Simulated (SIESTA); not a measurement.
Runs of SIESTA 5.4.2 on CdO (Monteponite). It takes space group Fm-3m (No. 225, cubic). Conventional cell: a = 4.699 Å, b = 4.699 Å, c = 4.699 Å, α = 90.00°, β = 90.00°, γ = 90.00°. Cd (site symmetry m-3m) is surrounded by 6 O at 2.35 Å. O (site symmetry m-3m) has 6 Cd at 2.35 Å as nearest neighbours. 

```tsv
task	level	potentials or basis	cell	k mesh	optimiser	force tolerance	broadening (eV)	window to (eV)	polarisation	energy shift	gap on the mesh (eV)	pressure (GPa)
relaxation of cell and atoms	PBEJsJrLO	PseudoDojo 0.4 standard (PBE files), DZP (energy shift 0.002 Ry)	relaxed	10 × 10 × 10	CG	0.01 eV/Å	-	-	-	0.002 Ry	none	-0.1
band structure	vdW-DF-C09	PseudoDojo 0.4 standard (PBE files), DZP (energy shift 0.002 Ry)	as given	10 × 10 × 10	-	-	-	-	-	0.002 Ry	none	0.5
relaxation of the atoms	vdW-DF	unnamed code (PBE files), TZP (energy shift 0.005 Ry)	atoms relaxed from: cell strained at random at fixed volume	10 × 10 × 10	-	0.02 eV/Å	-	-	-	0.005 Ry	none	11.2
relaxation of cell and atoms	vdW-DF	PseudoDojo 0.4 standard (PBE files), DZP (energy shift 0.002 Ry)	relaxed to 20 GPa	10 × 10 × 10	CG	0.04 eV/Å	-	-	-	0.002 Ry	none	20.0
optical spectrum	PBEsol	PseudoDojo 0.4 standard (PBEsol files), DZP (energy shift 0.002 Ry)	as given	8 × 8 × 8	-	-	0.1 eV	40 eV	unpolarized	0.002 Ry	none	(a)
band structure	SVWN5	PseudoDojo 0.4 standard (LDA files), DZP (energy shift 0.002 Ry)	as given	10 × 10 × 10	-	-	-	-	-	0.002 Ry	none	-5.2
relaxation of the atoms	vdW-DF	unnamed code (PBE files), TZP (energy shift 0.005 Ry)	atoms relaxed from: cell strained at random at fixed volume	10 × 10 × 10	CG	0.02 eV/Å	-	-	-	0.005 Ry	none	11.2
```

Alike in all rows: no spin polarisation; smearing fermi-dirac 0.05 eV; grid cutoff 800 Ry.

Problem. Estimate the missing entries.

Solution. (a) 0.2.

Caveats: semicore shells carry a single zeta, which can move pressures by several GPa and volumes by a few percent; the basis of atomic orbitals isn't converged, which shifts pressures, moduli and gaps; the potentials were made for another functional, which shifts forces and pressure (some runs); the relaxation stopped at its first step, so nothing moved (some runs); the basis holds too few empty states to meet the f-sum rule, so the spectrum is short of weight at high energy (some runs); spectra need much finer meshes, so this one isn't converged (some runs); independent-particle spectra lack excitons (some runs).

A k mesh can miss the band edges, and the runs leave out spin-orbit coupling on Cd.

A gap of «none» marks a metal or a gap under the smearing width.

Runs at the PBE level aren't shown here.

Run times: 7 timed runs behind this (inputs of 2 atoms) took 29 s to 2.7 min of wall time each (median 46 s), on one thread of Arm Neoverse V1. Among them: SVWN5 band structure, 29 s; vdW-DF-C09 band structure, 44 s; vdW-DF relaxation (2 runs), 46 to 47 s each; PBEJsJrLO cell relaxation, 75 s; vdW-DF cell relaxation, 2.7 min. Launch command of the longest: `siesta CdO.fdf > CdO.out 2>&1`. Each time covers all that its run computed. The hosts were shared, so the times are rough.
